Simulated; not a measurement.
AlGaN2 (P-4m2), symmetry broken, then relaxed

The calculation used DFT LDA, scalar-relativistic, plane waves, PAW. Cutoff 420 eV, Γ-centred 8×8×6 k-points, Gaussian smearing of 0.05 eV. No spin polarisation. Energies are free energies at this smearing, counted from the undisturbed cell; pressure is positive in compression.

The undisturbed cell (relaxed at this level; it needn't be the usual structure):

```
CELL_PARAMETERS angstrom
3.11529 0.00000 0.00000
0.00000 3.11529 0.00000
0.00000 0.00000 4.38433
ATOMIC_POSITIONS crystal
Al 0.50000 0.50000 0.50000
Ga 0.00000 0.00000 0.00000
N 0.50000 0.00000 0.74005
N 0.00000 0.50000 0.25995
```

The atoms are displaced (Å, in the unstrained cell):

```tsv
atom	ux	uy	uz
Al1	0.042	-0.020	-0.059
Ga2	0.042	-0.020	-0.059
N3	0.042	-0.020	-0.059
N4	-0.126	0.061	0.176
```

The atoms are then relaxed in that fixed cell.

**Question.** Does the relaxation return to the undisturbed structure?

**Answer.** Yes (up to a choice of domain or origin): same space group and volume, and an energy 0.0 meV/atom from it. The disturbance itself cost 265.7 meV/atom. The final space group reads P-4m2 (tolerance 0.05 Å) and the volume changes by 0.00 %.

Final structure:

```
Al Ga N
1.0
     3.11529    0.00000    0.00000
     0.00000    3.11529    0.00000
     0.00000    0.00000    4.38433
Al Ga N
1 1 2
Cartesian
  1.5576 1.5576 2.1922
  0.0000 0.0000 0.0000
  1.5576 3.1153 3.2446
  3.1153 1.5576 1.1397
```

The relaxation, step by step (energy from the first step):

```tsv
step	ΔE (meV/atom)	largest force component (eV/Å)	pressure (GPa)
1	0.0	6.362	n/a
2	-166.4	3.366	n/a
3	-265.5	0.092	n/a
4	-265.7	0.011	n/a
5	-265.7	0.000	n/a
```

Frames along the relaxation (Å, eV/Å):

```xyz
4
Lattice="3.115 0.000 0.000 0.000 3.115 0.000 0.000 0.000 4.384" Properties=species:S:1:pos:R:3:forces:R:3 pbc="T T T" step=1
Al    1.600    1.537    2.133   -5.504   -0.112    3.240
Ga    0.042   -0.020   -0.059   -0.441    0.189    1.087
N     1.600   -0.020    3.186   -0.416    0.202    1.356
N    -0.126    1.619    1.316    6.362   -0.279   -5.683
4
Lattice="3.115 0.000 0.000 0.000 3.115 0.000 0.000 0.000 4.384" Properties=species:S:1:pos:R:3:forces:R:3 pbc="T T T" step=2
Al    1.606    1.551    2.142   -3.098    0.050    2.158
Ga    0.013   -0.018   -0.035   -0.185    0.279    0.738
N     1.569   -0.003    3.227   -0.083    0.003    0.347
N    -0.073    1.586    1.242    3.366   -0.333   -3.243
4
Lattice="3.115 0.000 0.000 0.000 3.115 0.000 0.000 0.000 4.384" Properties=species:S:1:pos:R:3:forces:R:3 pbc="T T T" step=3
Al    1.560    1.558    2.192   -0.070   -0.015   -0.005
Ga    0.000    0.000    0.001   -0.010   -0.005   -0.015
N     1.557   -0.001    3.241    0.009    0.018    0.092
N    -0.002    1.558    1.143    0.071    0.002   -0.072
4
Lattice="3.115 0.000 0.000 0.000 3.115 0.000 0.000 0.000 4.384" Properties=species:S:1:pos:R:3:forces:R:3 pbc="T T T" step=4
Al    1.558    1.558    2.192    0.000    0.000   -0.001
Ga    0.000    0.000    0.000    0.000    0.000    0.001
N     1.558    0.000    3.244    0.000    0.000    0.011
N     0.000    1.558    1.140    0.000    0.001   -0.011
4
Lattice="3.115 0.000 0.000 0.000 3.115 0.000 0.000 0.000 4.384" Properties=species:S:1:pos:R:3:forces:R:3 pbc="T T T" step=5
Al    1.558    1.558    2.192    0.000    0.000    0.000
Ga    0.000    0.000    0.000    0.000    0.000    0.000
N     1.558    0.000    3.245    0.000    0.000    0.000
N     0.000    1.558    1.140    0.000    0.000    0.000
```

Wall time of the runs with 4 atoms in the input, where recorded: LDA single point (2 runs), 2.1 s each on 1 to 2 threads; LDA relaxation, 11 s on 2 threads. They ran on AMD EPYC 9R45 (Zen 5) or virtual AMD Turin (Zen 5). Launch command of the longest: `dft run input.yaml --threads 2 --pin off --max-ram 5120MiB --backend cpu --events-out ev --progress --plain --runs-dir out`. Each time covers all that its run computed. The hosts were shared, so the times are rough. The program was a development build.
